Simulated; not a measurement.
A 4-atom cell of KLuS2 from a published structure, relaxed with r2SCAN: 5 runs in a PAW code, each a construction of maximally localised Wannier functions. Space group R-3m (No. 166), trigonal; a = 3.951 Å, c = 21.899 Å in the conventional setting, 24.68 Å³ an atom. K has 6 S at 3.17 Å; Lu has 6 S at 2.71 Å; S has 3 Lu at 2.71 Å and 3 K at 3.17 Å. Computed at 0 K without zero-point motion; spin polarisation is off.

```xyz
4
Lattice="1.9757 1.1407 7.2995 -1.9757 1.1407 7.2995 0.0000 -2.2814 7.2995" Properties=species:S:1:pos:R:3 pbc="T T T"
K     0.0000    0.0000    0.0000
Lu    0.0000    0.0000   10.9493
S     0.0000    0.0000    5.1045
S     0.0000    0.0000   16.7941
```

Windows count from the top of the filled bands; a dash means that no such window was set (without an outer window there is no disentanglement). Rows marked drawn have settings drawn at random (some not listed).

```
functional  SCF mesh  trial orbitals  functions   mesh  window (eV)  frozen (eV)  settings  Ω total (Å²)  Ω invariant (Å²)  largest spread (Å²)  least projectability  interpolation miss of the model's filled bands (eV, to the nearest computed level)
       PBE     6×6×6        S s, S p          8  6×6×6            –            –    chosen         15.76             13.98                 1.98                  0.80                                                                               0.024
       PBE     6×6×6        S s, S p          8  4×4×4            –            –    chosen         14.51             12.72                 1.82                  0.80                                                                               0.096
       PBE     6×6×6        S s, S p          8  8×8×8            –            –    chosen         16.39             14.62                 2.07                  0.80                                                                               0.021
       PBE     6×6×6             S p          6  6×6×6            –            –    chosen         14.80             14.62                 2.49                  0.81                                                                               0.025
       PBE     6×6×6             S p          6  4×4×4            –            –     drawn         13.53             13.34                 2.29                  0.83                                                                               0.098
```

For S s, S p with PBE the spread goes 14.51 Å² (4×4×4), 15.76 Å² (6×6×6), 16.39 Å² (8×8×8): finite differences on a coarse mesh understate it.

Spin-orbit coupling is left out.

Time and hardware: 5 timed runs behind this (inputs of 4 atoms) needed 3.6 to 7.6 s of wall time each (median 5 s), on 4 threads of Arm Neoverse V1. Launch command: `dft run input.yaml --threads 4 --pin off --max-ram 3686MiB --backend cpu --events-out ev --progress --plain --runs-dir out`. The hosts were shared, so the times are rough. The program was a development build.
